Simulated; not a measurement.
**ZrS2: a single-point run**

The task is a single-point run on ZrS2. The structure is shown as the input types it.

Computed with an electronic-structure code (DFT, PBE, all-electron LAPW, scalar-relativistic, unless a step's input says otherwise).

**1. The system as given**

It takes space group Cm (No. 8, monoclinic). The conventional cell has a = 6.394 Å, b = 3.691 Å, c = 6.041 Å, α = 90.00°, β = 90.00°, γ = 90.00°. Around Zr (site symmetry m) lie 6 S at 2.44 to 2.83 Å. Around S (site symmetry m) lie 3 Zr at 2.58 to 2.83 Å. S (site symmetry m) is surrounded by 3 Zr at 2.44 to 2.58 Å.

Structure file:

```xyz
3
Lattice="3.6914 0.0000 0.0000 -1.8457 3.1968 0.0000 0.0000 0.0000 6.0411" Properties=species:S:1:pos:R:3 pbc="T T T"
Zr    0.0000    0.1066    0.0719
S     1.8457    0.9590    4.5320
S     0.0000    2.1312    1.4372
```

**2. The run**

Input file input.yaml:

```yaml
crystal:
  lattice:
    - [3.6913825498, 0.0, 0.0]
    - [-1.8456912749, 3.1968310632, 0.0]
    - [0.0, 0.0, 6.04107701]
  atoms:
    - { symbol: Zr, position: [0.0166666667, 0.0333333333, 0.0118954985] }
    - { symbol: S, position: [0.65, 0.3, 0.7501945315] }
    - { symbol: S, position: [0.3333333333, 0.6666666667, 0.23790997] }
kpoints:
  mp_grid: { grid: [7, 7, 4] }
scf:
  occupations: { method: fixed }
  max_iter: 100
hamiltonian:
  xc: pbe
  pseudopotentials: { kind: all_electron, lapw: { basis_error: 0.001 } }
output:
  forces: true
  stress: true
  eigenvalues: true
  populations: true
```

On the command line:

```sh
dft run input.yaml --threads 1 --pin off --max-ram 3072MiB --backend cpu --events-out ev --progress --plain --runs-dir out
```

**Question.** How will this run end, and is anything wrong with its input?

This run ends as converged. That alone doesn't make the input a sound one.

Fixed occupations are right only where a gap separates filled from empty bands at every k-point. This system has one (1.07 eV on the mesh), so they are sound here.

The occupations need no remedy; a run with other occupations serves as a check.

Of two timed runs behind this (inputs of 3 atoms), the shorter took 56 s of wall time and the longer 57 s, on one thread of Arm Neoverse V1. The hosts were shared, so the times are rough. The program was a development build.
